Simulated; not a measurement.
MgIn2O4 (Imma) from a database of computed structures, relaxed with r2SCAN. It is orthorhombic, Imma (No. 74); conventional cell a = 6.240 Å, b = 6.359 Å, c = 8.845 Å, 12.53 Å³ an atom. Mg is surrounded by 6 O at 2.11–2.12 Å; In is surrounded by 4 O at 2.07–2.08 Å; In is surrounded by 6 O at 2.15–2.17 Å; O is surrounded by 2 In at 2.07–2.15 Å and 2 Mg at 2.12 Å; O is surrounded by 3 In at 2.08–2.17 Å and 1 Mg at 2.11 Å.

```cif
data_structure
_symmetry_space_group_name_H-M 'Imma'
_symmetry_Int_Tables_number 74
_cell_length_a 6.2400
_cell_length_b 6.3587
_cell_length_c 8.8455
_cell_angle_alpha 90.000
_cell_angle_beta 90.000
_cell_angle_gamma 90.000
_cell_volume 350.97
loop_
_atom_site_label
_atom_site_type_symbol
_atom_site_symmetry_multiplicity
_atom_site_Wyckoff_symbol
_atom_site_fract_x
_atom_site_fract_y
_atom_site_fract_z
_atom_site_occupancy
Mg1 Mg 4 c 0.25000 0.25000 0.25000 1
In1 In 4 e 0.50000 0.25000 0.63087 1
In2 In 4 b 0.50000 0.00000 0.00000 1
O1 O 8 h 0.50000 0.02417 0.24279 1
O2 O 8 i 0.76427 0.75000 0.51190 1
```

The questions ask for values computed with a PAW code on this geometry. No magnetic order and no zero-point or thermal motion.

Given (6×6×6 mesh): PBE gives a direct gap of 1.49 eV at Γ.

(1) Estimate the gap with PBE+SOC on 6×6×6.

(2) Estimate the gap with r2SCAN on 6×6×6.

(3) How does the gap change from PBE to HSE06 (4×4×4)?

(4) What does PBE0 give for the gap (4×4×4 mesh)?

(5) How strongly does the crystal screen a field with clamped ions (r2SCAN)?

(6) Relaxed again with PBEsol, is the cell stable at the zone centre, and where do its optical modes lie?

Answers

(1) The PBE+SOC gap is direct at Γ: 1.49 eV. The gap differs by 0.00 eV from PBE's.

(2) The r2SCAN gap is direct at Γ: 2.01 eV. The gap differs by +0.53 eV from PBE's.

(3) The HSE06 gap is direct at Γ: 2.97 eV. The gap differs by +1.48 eV from PBE's.

(4) With PBE0 the gap is 3.67 eV and direct, at Γ. The gap differs by +2.19 eV from PBE's.

(5) The electronic dielectric tensor ε∞ is 3.92, 4.04 and 4.00 along x, y and z. Born charges, averaged over directions: Mg +2.16, In +3.06 to +3.19, O -2.16 to -2.04 e. The program notes that the ground state's band table doesn't vouch for all the bands that the response reads.

(6) All optical modes at Γ are real, from 106 to 642 cm⁻¹ without the longitudinal term; this says nothing of other wave vectors. The long-range field leaves the highest mode where it is. The program warns that the force constants, and all that is formed from them, aren't settled on this k mesh.

Only the levels marked +SOC include spin-orbit coupling.

The meshes of the hybrids are coarse, so their gaps aren't converged to the digits shown.

Timing: 10 timed runs behind this needed 8.3 s to 4 min of wall time each (median 44 s), on one NVIDIA H100 GPU, with 2 threads of AMD EPYC 7R13 (Zen 3). Of these: r2SCAN single point, 8.3 s; PBE relaxation, 18 s; r2SCAN relaxation, 42 s; PBEsol relaxation, 46 s; PBE0 single point, 98 s; HSE06 single point, 2 min. The times give a sense of scale, and aren't a controlled comparison. The hosts were shared, so the times are rough. The program was a development build.
